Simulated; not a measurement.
Input and command of a calculation (plane waves; scalar-relativistic PAW potentials unless the input names others):

```yaml
crystal:
  lattice:
    - [3.1825784872, 0.0, 0.0]
    - [-1.5912892436, 2.7561938194, 0.0]
    - [0.0, 0.0, 5.1854260795]
  atoms:
    - { symbol: Ga, position: [0.3333333333, 0.6666666667, 0.9991941071] }
    - { symbol: Ga, position: [0.6666666667, 0.3333333333, 0.4991941071] }
    - { symbol: "N", position: [0.3514742927, 0.7029485853, 0.3950907112] }
    - { symbol: "N", position: [0.6666666667, 0.3333333333, 0.8758058929] }
basis:
  ecutwfc: "400 K"
kpoints:
  mp_grid: { grid: [12, 12, 6] }
hamiltonian:
  xc: pbesol
scf:
  occupations: { method: gaussian, width: 0.05 }
  max_iter: 80
output:
  forces: true
  eigenvalues: true
  stress: true
```

```bash
dft run input.yaml --threads 2 --pin off --max-ram 5120MiB --backend cpu --events-out ev --progress --plain --runs-dir out
```

Problem. Will this input run?

Solution. The program refuses it, because of a cutoff in the wrong unit (basis.ecutwfc: 420 → "400 K"). With the sound run's settings it is accepted.

Abridged log:
```
Error: inconsistent input (basis.ecutwfc, kpoints): the smallest per-k basis holds n_pw = 0 plane waves (k-point 1, counted from 0 among those solved) but the deck needs at least 19 band(s) per channel, and no run solves more bands than the smallest per-k basis has plane waves; raise basis.ecutwfc until the smallest per-k basis, which caps the automatic band count, holds at least 19 plane waves
```